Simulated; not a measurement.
## NaTaO₃: Ta vacancy

Theory: DFT PBE, scalar-relativistic, plane waves, PAW. Settings: 420 eV cutoff, 2×2×2 k-mesh, shifted by half a step, Gaussian smearing of 0.01 eV, collinear spin.

Host crystal, relaxed:

```
CELL_PARAMETERS angstrom
3.97691 0.00000 0.00000
0.00000 3.97691 0.00000
0.00000 0.00000 3.97691
ATOMIC_POSITIONS crystal
Na 0.00000 0.00000 0.00000
Ta 0.50000 0.50000 0.50000
O 0.50000 0.00000 0.50000
O 0.00000 0.50000 0.50000
O 0.50000 0.50000 0.00000
```

Supercell of 40 atoms, rows in host cell vectors: 2 0 0; 0 0 -2; 0 2 0. Atoms relax at the host's cell, keeping the symmetry that the supercell leaves at the site. The cell is small, so energies carry finite-size errors of tenths of an eV. The host's Kohn–Sham gap is 2.33 eV. Atoms are taken from and returned to the elements' standard states.

Spin-orbit coupling is left out, which matters for the bands and energies of heavy elements.

Defect: Ta vacancy at (0.500, 0.500, 0.500) of the host cell.

Task: What is the formation energy of the neutral defect?

Result: 17.66 eV.

Task: Does the neutral defect carry a moment, and how do its surroundings relax?

Result: It changes the cell's moment by 5.00 μB. The nearest neighbours before are 6 O at 1.99 Å; after relaxation the atoms near the site are 6 O at 2.05 Å; the largest move is 0.40 Å.

Cost: 5 of the runs behind this needed 2.2 to 39 s of wall time each (median 4.7 s), on 1 to 4 threads of Intel Xeon 6975P-C (Granite Rapids), where recorded. Among them: PBE single point, 2.5 s on 4 threads. Some machines were shared with other jobs. The program was a development build.
